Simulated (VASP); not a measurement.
SrFeO3:

```xyz
5
Lattice="3.8288 0.0000 0.0000 0.0000 3.8288 0.0000 0.0000 0.0000 3.8288" Properties=species:S:1:pos:R:3 pbc="T T T"
Sr    0.0000    0.0000    0.0000
Fe    1.9144    1.9144    1.9144
O     0.0000    1.9144    1.9144
O     1.9144    0.0000    1.9144
O     1.9144    1.9144    0.0000
```

The cell is a database's computed one.

Base run:

```yaml
Program: VASP 6.6.1
Functional: PBEsol
Potentials_or_basis: VASP PAW PBE potentials, release 64 (Sr_sv, Fe, O)
Cutoff: 520 eV
k_mesh: 9 × 9 × 9
Occupations: fermi-dirac, width 0.05 eV
Spin: collinear spin, ferromagnetic start
Starting_moments: "[0.0, 4.0, 0.0, 0.0, 0.0] μB"
Hubbard_terms: Fe d U = 6 eV
```

Its results: band gap on the k mesh none (metal or under the smearing width); pressure 2.3 GPa; net moment 4.31 μB per cell; site moments Sr +0.01; Fe +4.04; O +0.07 μB.

Q: The run is repeated on the same cell with these changes: hubbard terms from Fe d U = 6 eV to Fe d U = 2 eV. What comes out?

A: Band gap on the k mesh none (metal or under the smearing width); pressure -1.8 GPa; net moment 3.85 μB per cell; site moments Sr +0.01; Fe +3.31; O +0.13 μB.

Caveats: the PAW data sets were made with another functional, which shifts forces and pressure a little; a cell with one magnetic atom can't hold antiferromagnetic order, which such compounds often take.

Run times: of two timed runs behind this (inputs of 5 atoms), the shorter took 46 s of wall time and the longer 47 s, on one MPI rank of Intel Xeon 6975P-C (Granite Rapids). Launch command: `mpirun -np 1 vasp_std > vasp.out`. The hosts were shared with other jobs, which can slow a run.
